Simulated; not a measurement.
BW:

```
W B
1.0
     1.58091   -4.24112    0.00000
     1.58091    4.24112    0.00000
     0.00000    0.00000    3.09513
W B
2 2
Direct
  0.14461 0.85539 0.25000
  0.85539 0.14461 0.75000
  0.43898 0.56102 0.25000
  0.56102 0.43898 0.75000
```

The cell comes from a database or a generator and needn't be the stable form of this composition.

Base run:

| Quantity | Value |
| --- | --- |
| Program | unnamed code |
| Functional | r2SCAN |
| Potentials or basis | all-electron LAPW, scalar-relativistic |
| Cutoff | 251 eV |
| Density cutoff | 1003 eV |
| Basis error allowed | 0.002 eV/atom |
| k mesh | 9 × 9 × 9 |
| Occupations | fermi-dirac, width 0.05 eV |
| Spin | no spin polarisation |

Its results: pressure -1.1 GPa; largest force 0.026 eV/Å.

Problem. After a change of settings the same cell gave: pressure -10.0 GPa; largest force 0.029 eV/Å. Which change was it?
A. functional from r2SCAN to PBEsol; basis error allowed from 0.002 eV/atom to 0.001 eV/atom
B. functional from r2SCAN to LDA
C. functional from r2SCAN to PBEsol; k mesh from 9 × 9 × 9 to 7 × 7 × 7
D. functional from r2SCAN to PBEsol

Solution. B.

Not every run made on this cell is shown here.

Wall time of the runs with 4 atoms in the input: PBEsol band structure (2 runs), 13 to 51 s each; PBEsol single point, 45 s; r2SCAN band structure, 50 s; LDA band structure, 51 s. They ran on 2 threads of various Arm Neoverse and Intel Xeon processors. Each time covers all that its run computed. The hosts were shared, so the times are rough. The program was a development build.
